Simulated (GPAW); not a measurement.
Crystal: TlBi2.

```
Bi Tl
1.0
     5.70866    0.00000    0.00000
    -2.85433    4.94385    0.00000
     0.00000    0.00000    3.39376
Bi Tl
2 1
Direct
  0.33333 0.66667 0.50000
  0.66667 0.33333 0.50000
  0.00000 0.00000 0.00000
```

The cell is a database's computed one.

Base run:

```yaml
Program: GPAW 26.7.0
Functional: revPBE
Potentials_or_basis: the program's PAW data sets (release 1.2.1) made for this functional
Cutoff: 600 eV
Basis: pw
k_mesh: 6 × 6 × 8
Occupations: fermi-dirac, width 0.05 eV
Spin: no spin polarisation
```

Its results: pressure 1.7 GPa.

Problem. The run is repeated on the same cell with these changes: functional from revPBE to RPBE; band points from 60 to 80. What comes out?

Solution. Pressure 2.2 GPa.

Wall-clock times with 3 atoms in the input: revPBE band structure, 2.5 min; RPBE band structure, 3 min. They ran on one thread of Arm Neoverse V2. Each time covers all that its run computed. The hosts were shared, so the times are rough.
